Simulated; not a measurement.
Zr2CN:

```
Zr N C
1.0
     1.64498    0.94973    5.37262
    -1.64498    0.94973    5.37262
     0.00000   -1.89946    5.37262
Zr N C
2 1 1
Direct
  0.25093 0.25093 0.25093
  0.74907 0.74907 0.74907
  0.50000 0.50000 0.50000
  0.00000 0.00000 0.00000
```

The cell comes from a database or a generator and needn't be the stable form of this composition.

Base run:

| Item | Value |
| --- | --- |
| Program | unnamed code |
| Functional | PBEsol |
| Potentials or basis | built-in PAW |
| Cutoff | 420 eV (not typed: the program's choice for these potentials) |
| k mesh | 9 × 9 × 9 |
| Occupations | fermi-dirac, width 0.05 eV |
| Spin | no spin polarisation |
| Hubbard terms | Zr d U = 2 eV |

Its results: band gap on the k mesh none (metal or under the smearing width); pressure -3.5 GPa; largest force 0.032 eV/Å.

The run is repeated on the same cell with these changes: hubbard terms from Zr d U = 2 eV to Zr d U = 1 eV. What comes out?

Band gap on the k mesh none (metal or under the smearing width); pressure -4.7 GPa; largest force 0.060 eV/Å.

Caveats: U without spin polarisation on a metal has little footing; the PAW data sets come from PBE, with cores solved anew for the run's functional, which leaves a small shift of forces and pressure.

Run times: of two timed runs behind this (PBEsol+U band structure; inputs of 4 atoms), the shorter took 3.7 s of wall time and the longer 3.9 s, on 2 threads of Intel Xeon 6975P-C (Granite Rapids). The hosts were shared, so the times are rough. The program was a development build.
